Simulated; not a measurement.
Structures of ZnCl₂: which is lowest?

Plane-wave DFT with scalar-relativistic PAW potentials, cutoff 420 eV, Γ-centred meshes chosen by cell and gap, Gaussian smearing with energies taken to zero width. Every cell was relaxed (cell and atoms) in a run of its own, within the symmetry of its start. Functional: PBE+D3(BJ).

Relaxed structures (starts from databases or built by putting these elements on another compound's sites):
A. R-3m, 3 atoms in the computed cell, a = 3.558 Å, c = 17.551 Å; sites (symmetry × multiplicity) Zn -3m × 3, Cl 3m × 6; start: database
B. P4_2/nmc, 6 atoms in the computed cell, a = 3.680 Å, c = 10.750 Å; sites (symmetry × multiplicity) Zn -4m2 × 2, Cl 2mm. × 4; start: database

Rank them by energy. Could pressure change the order?

| structure | group | E − E(lowest) (meV/atom) | V (Å³/atom) | gap on mesh (eV) |
| --- | --- | --- | --- | --- |
| B | P4_2/nmc | 0.0 | 24.27 | 3.81 |
| A | R-3m | 32 | 21.38 | 4.21 |

B is lowest, 32 meV/atom under A. A is denser by 2.89 Å³/atom, so pressure favours it: ΔE/ΔV, with ΔE in eV and 1 eV/Å³ = 160.2 GPa, gives about 1.8 GPa for equal enthalpy if both cells were rigid, a rough figure since the two compress differently. Other structures may lie lower than all of these, and vibrations aren't counted.

Of two timed runs behind this (PBE+D3(BJ) cell relaxation; inputs of 3 to 6 atoms), the shorter needed 5.4 s of wall time and the longer 19 s, on 2 threads of Arm Neoverse V1. Launch command: `dft run input.yaml --threads 2 --pin off --max-ram 5120MiB --backend cpu --events-out ev --progress --plain --runs-dir out`. The hosts were shared, so the times are rough. The program was a development build.
